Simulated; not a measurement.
# Kick test of a cell of ScTe

It was relaxed at this level from a cell as deposited in COD.

These are results of DFT PBE, scalar-relativistic, plane waves, PAW, not measurements. Plane waves to 420 eV, a k mesh through Γ of 12×12×8 on the computed 4-atom cell and Gaussian smearing (0.10 eV); no spin polarisation.

The cell below (4 atoms, space group P6_3/mmc (No. 194)) is relaxed within its symmetry.

```cif
data_structure
_symmetry_space_group_name_H-M 'P 1'
_symmetry_Int_Tables_number 1
_cell_length_a 4.1229
_cell_length_b 4.1229
_cell_length_c 6.9873
_cell_angle_alpha 90.000
_cell_angle_beta 90.000
_cell_angle_gamma 120.000
_cell_volume 102.86
loop_
_atom_site_label
_atom_site_type_symbol
_atom_site_fract_x
_atom_site_fract_y
_atom_site_fract_z
_atom_site_occupancy
Sc1 Sc 0.00000 0.00000 0.00000 1
Sc2 Sc 0.00000 0.00000 0.50000 1
Te1 Te 0.33333 0.66667 0.25000 1
Te2 Te 0.66667 0.33333 0.75000 1
```

For the test a repeat of it with 8 atoms (edges 4.12, 6.99, 7.14 Å) was strained at random (σ = 1.5 % a component), the atoms were moved at random (σ = 0.15 Å), and all was relaxed again on a coarse 6×4×4 mesh (in the run’s order of axes) with 0.20 eV smearing, with no symmetry imposed.

These runs have no spin–orbit coupling, which can matter for Te.

Task: Is the structure stable against such a distortion?

Result: It returns, within 1 meV/atom of the unmoved cell on that mesh and with the same symmetry when read at 0.1 Å (Pnma at 0.01 Å, so small strains and shifts remain). No instability shows in this cell; modes of other wave vectors, which need another repeat, aren't tested.

Wall-clock times, where recorded: PBE single point (8 atoms), 11 s; PBE cell relaxation (2 runs, 4 to 8 atoms), 42 s to 2.6 min each. They ran on one thread of AMD EPYC 9R45 (Zen 5). Launch command: `dft run input.yaml --threads 1 --pin off --max-ram 2560MiB --backend cpu --events-out ev --progress --plain --runs-dir out`. This isn't a like-for-like benchmark. The hosts were shared, so the times are rough. The program was a development build.
